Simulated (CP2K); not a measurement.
Crystal: HfCo.

```xyz
2
Lattice="3.1640 0.0000 0.0000 0.0000 3.1640 0.0000 0.0000 0.0000 3.1640" Properties=species:S:1:pos:R:3 pbc="T T T"
Hf    1.5820    1.5820    1.5820
Co    0.0000    0.0000    0.0000
```

```yaml
Program: CP2K 2026.2
Task: single point
Functional: PBE
Potentials_or_basis: POTENTIAL_UZH Hf GTH-PBE-q12, Co GTH-PBE-q17; TZVP-MOLOPT-PBE-GTH basis
Density_cutoff: 11565 eV
k_mesh: 8 × 8 × 8
Occupations: fermi-dirac, width 0.05 eV
Spin: collinear spin, ferromagnetic start
Starting_moments: "[0.0, 2.0] μB"
```

On this cell: pressure 0.9 GPa; largest force zero by symmetry; net moment 0.96 μB per cell; site moments Hf -0.27; Co +1.23 μB.

The same run follows on a disturbed copy (atoms moved at random, drawn with an rms of 0.05 Å):

```
Hf Co
1.0
     3.16400    0.00000    0.00000
     0.00000    3.16400    0.00000
     0.00000    0.00000    3.16400
Hf Co
1 1
Cartesian
  1.5889 1.5681 1.5969
  -0.0005 0.0186 0.0277
```

Question: What does the disturbed cell give?

Answer: The energy moves by +1.6 meV/atom; pressure 1.0 GPa; largest force 0.175 eV/Å; net moment 0.96 μB per cell; site moments Hf -0.27; Co +1.23 μB.

Forces on the atoms (eV/Å):
```
Hf  -0.034  0.161  0.061
Co   0.036 -0.159 -0.063
```

Caveats: the basis of atomic orbitals isn't converged, which shifts pressures, moduli and gaps.

Of two timed runs behind this (PBE single point; inputs of 2 atoms), the shorter needed 2.2 min of wall time and the longer 6.1 min, on 2 threads of Arm Neoverse V1. Launch command: `OMP_NUM_THREADS=2 cp2k.psmp -i hfco_scf.inp -o hfco_scf.out`. The hosts were shared, so the times are rough.
